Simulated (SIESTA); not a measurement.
**TiAg in SIESTA: the effect of basis**

TiAg, a slab with vacuum:

```xyz
6
Lattice="2.9020 0.0000 0.0000 0.0000 2.9020 0.0000 0.0000 0.0000 25.1925" Properties=species:S:1:pos:R:3 pbc="T T T"
Ti    1.4510    1.4510    7.5000
Ag    0.0000    0.0000    9.5385
Ti    1.4510    1.4510   11.5770
Ag    0.0000    0.0000   13.6155
Ti    1.4510    1.4510   15.6540
Ag    0.0000    0.0000   17.6925
```

Alike in all runs:

* Program: SIESTA 5.4.2
* Task: band structure
* Functional: PBE
* Potentials or basis: PseudoDojo 0.4 standard (PBE files)
* Grid cutoff: 800 Ry
* Energy shift: 0.003 Ry
* k mesh: 6 × 6 × 1
* Occupations: fermi-dirac, width 0.05 eV
* Spin: no spin polarisation

```tsv
basis	largest force (eV/Å)	work function (eV)
SZ	0.69	1.19
SZP	?	?
DZ	0.21	3.66
DZP	0.15	3.87
DZDP	0.14	3.81
TZP	0.17	3.82
TZDP	0.14	3.81
```

What does the run with basis SZP give?

Largest force 0.14 eV/Å; work function 3.98 eV.

Caveats: all runs use coarse meshes; the basis has no polarisation orbitals (some runs).

Run times: 7 timed runs behind this (PBE band structure; inputs of 6 atoms) took 50 s to 5.7 min of wall time each (median 3.1 min), on one thread of Arm Neoverse V2. Launch command of the longest: `siesta < TiAg.fdf > TiAg.out 2>&1`. The hosts were shared with other jobs, which can slow a run.
